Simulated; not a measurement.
Write the native input for the program that does the following.

* Task: single point
* Functional: PBEsol
* Potentials or basis: built-in PAW
* Cutoff: 420 eV (not typed: the program's choice for these potentials)
* k mesh: 10 × 10 × 7
* Occupations: fermi-dirac, width 0.05 eV
* Spin: collinear spin, ferromagnetic start
* Starting moments: [0.6, 4.0] μB

Crystal: MnIr.

```
Ir Mn
1.0
     2.72590    0.00000    0.00000
     0.00000    2.72590    0.00000
     0.00000    0.00000    3.64300
Ir Mn
1 1
Direct
  0.00000 0.00000 0.00000
  0.50000 0.50000 0.50000
```

One way to write it, as run:

input.yaml

```yaml
crystal:
  lattice:
    - [2.7258966415, 0.0, 0.0]
    - [0.0, 2.7258966415, 0.0]
    - [0.0, 0.0, 3.643]
  atoms:
    - { symbol: Ir, position: [0.0, 0.0, 0.0], spin: 0.6 }
    - { symbol: Mn, position: [0.5, 0.5, 0.5], spin: 4.0 }
hamiltonian:
  xc: pbesol
  pseudopotentials: { kind: paw }
magnetization:
  spin_polarized: true
kpoints:
  mp_grid: { grid: [10, 10, 7] }
scf:
  occupations: { method: fermi_dirac, width: 0.05 }
output:
  forces: true
  stress: true
  eigenvalues: true
  write_density: true
  write_potential: true
  elf: true
  volumetric_format: npy
```

Potentials or basis: built-in PAW.

Run with:

```sh
$ dft run input.yaml --threads 2 --pin off --max-ram 5632MiB --backend cpu --events-out ev --progress --plain --runs-dir out
```

Results of the run:

The pressure is -20.2 GPa, the band gap on the k mesh is none (metal or under the smearing width) and the net moment is 1.56 μB per cell. The absolute moment is 1.92 μB per cell. The site moments are Ir -0.13; Mn +1.69 μB.

Caveat: the PAW data sets come from PBE, with cores solved anew for the run's functional, which leaves a small shift of forces and pressure; the starting moments weren't kept.

It took 12 s on 2 threads of AMD EPYC 7R43 64-Core Processor (Zen 3), on a shared host, peak memory 0.44 GiB.
